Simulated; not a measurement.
## One structure, 3 elements: ZnF2, CdF2, HgF2

Plane-wave DFT with scalar-relativistic PAW potentials, cutoff 500 eV, Γ-centred meshes chosen by cell and gap, Gaussian smearing with energies taken to zero width. Every cell was relaxed (cell and atoms) in a run of its own, within the symmetry of its start. Functional: r2SCAN.

All members share space group Fm-3m and the same sites; only the element on one set of sites changes (Zn, Cd, Hg). Members needn't be the stable form of their composition. Energies over the elements, where given, are against the elements' standard states in the same functional (H₂, N₂, O₂ and halogens uncorrected, Hg as a solid). The first member:

Space group Fm-3m (No. 225). a = 4.985 Å, b = 4.985 Å, c = 4.985 Å, α = 90.00°, β = 90.00°, γ = 90.00°
```tsv
atom	site	symmetry	x	y	z
Zn	4a	m-3m	0.0000	0.0000	0.0000
F	8c	-43m	0.2500	0.2500	0.7500
```

| compound | V (Å³/atom) | a (Å) | gap on mesh (eV) | energy over elements (eV/atom) |
| --- | --- | --- | --- | --- |
| ZnF2 | 10.32 | 4.985 | 4.30 | -2.463 |
| HgF2 | 14.23 | 5.547 | 1.50 | -1.614 |

Problem. Predict the member with Cd.

Solution. V (Å³/atom) 13.04, a (Å) 5.389, gap on mesh (eV) 3.79, energy over elements (eV/atom) -2.495. Interpolating linearly in period between Zn and Hg would give 12.27 Å³/atom (5.9 % too small) and a gap of 2.90 eV, with -2.039 eV/atom over the elements. Over the whole series the volume grows at each step down the group; the gap narrows; binding against the elements is strongest for Cd.

Spin-orbit coupling is left out, which matters for the bands of heavy elements.

Cost: 7 timed runs behind this took 4 to 41 s of wall time each (median 21 s), on 1 to 8 threads of various Arm Neoverse and Intel Xeon processors (where recorded). Some hosts were shared, and the program was a development build.
